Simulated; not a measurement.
An 8-atom cell of GaSe started from a crystallographic database, relaxed with r2SCAN+rVV10. Space group P-6m2 (No. 187), hexagonal; a = 3.755 Å, c = 16.068 Å in the conventional setting, 24.53 Å³ an atom. Ga is surrounded by 1 Ga at 2.43 Å and 3 Se at 2.46 Å; Se is surrounded by 3 Ga at 2.46 Å.

```xyz
8
Lattice="3.7554 0.0000 0.0000 -1.8777 3.2522 0.0000 0.0000 0.0000 16.0684" Properties=species:S:1:pos:R:3 pbc="T T T"
Ga    0.0000    2.1682    6.8184
Ga    0.0000    2.1682    9.2500
Ga    0.0000    0.0000    1.2157
Ga    0.0000    0.0000   14.8527
Se    1.8777    1.0841    2.3734
Se    1.8777    1.0841   13.6950
Se    0.0000    0.0000    5.6612
Se    0.0000    0.0000   10.4072
```

4 runs of a PAW code on this cell differ in the functional (and in the settings that go with it). Levels are in eV from each run's valence top; v1 is the last filled band, c1 the first empty one.

Run A, mean stress +1.1 GPa (compression positive):
```tsv
point	v4	v3	v2	v1	c1	c2
Γ	-1.46	-1.35	-1.35	0.00	2.47	3.39
M	-2.67	-2.64	-2.43	-2.17	2.69	2.81
K	-2.57	-2.55	-2.52	-2.47	3.04	3.07
A	-1.38	-1.38	-0.84	-0.84	3.00	3.02
```

Run B, mean stress +0.4 GPa (compression positive):
```tsv
point	v4	v3	v2	v1	c1	c2
Γ	-1.44	-1.34	-1.34	0.00	1.97	2.83
M	-2.61	-2.55	-2.37	-2.11	2.16	2.21
K	-2.53	-2.46	-2.43	-2.42	2.46	2.50
A	-1.37	-1.37	-0.81	-0.81	2.48	2.50
```

Run C, mean stress -1.7 GPa (compression positive):
```tsv
point	v4	v3	v2	v1	c1	c2
Γ	-1.33	-1.23	-1.23	0.00	0.72	1.69
M	-2.42	-2.40	-2.27	-2.02	1.17	1.27
K	-2.39	-2.29	-2.28	-2.25	1.67	1.70
A	-1.25	-1.25	-0.91	-0.90	1.36	1.37
```

Run D, mean stress +3.0 GPa (compression positive):
```tsv
point	v4	v3	v2	v1	c1	c2
Γ	-1.33	-1.23	-1.23	0.00	0.96	1.85
M	-2.42	-2.39	-2.23	-1.99	1.34	1.40
K	-2.36	-2.27	-2.27	-2.25	1.77	1.80
A	-1.26	-1.26	-0.84	-0.84	1.53	1.54
```

Problem. Match the runs to LDA, PBE, r2SCANh, PBE0.

Solution. A is PBE0, B is r2SCANh, C is LDA, D is PBE. In order of the gap: LDA 0.72, PBE 0.96, r2SCANh 1.97, PBE0 2.47 eV.

No spin polarisation and no zero-point or thermal motion.

Spin-orbit coupling is left out.

The program warns that its thresholds are loose for a hybrid's stress.

The meshes of the hybrids are coarse, so their gaps aren't converged to the digits shown.

Run times: 6 timed runs behind this (inputs of 8 atoms) took 6.5 s to 2.2 min of wall time each (median 39 s), on 8 threads of Intel Xeon Platinum 8488C (Sapphire Rapids). Of these: LDA single point, 6.5 s; PBE band structure, 9 s; r2SCAN+rVV10 relaxation, 54 s; PBE0 single point, 1.8 min; r2SCANh single point, 2.2 min. Launch command: `dft run input.yaml --threads 8 --pin off --max-ram 12902MiB --backend cpu --events-out ev --progress --plain --runs-dir out`. The times give a sense of scale, and aren't a controlled comparison. The hosts were shared with other jobs. The program was a development build.
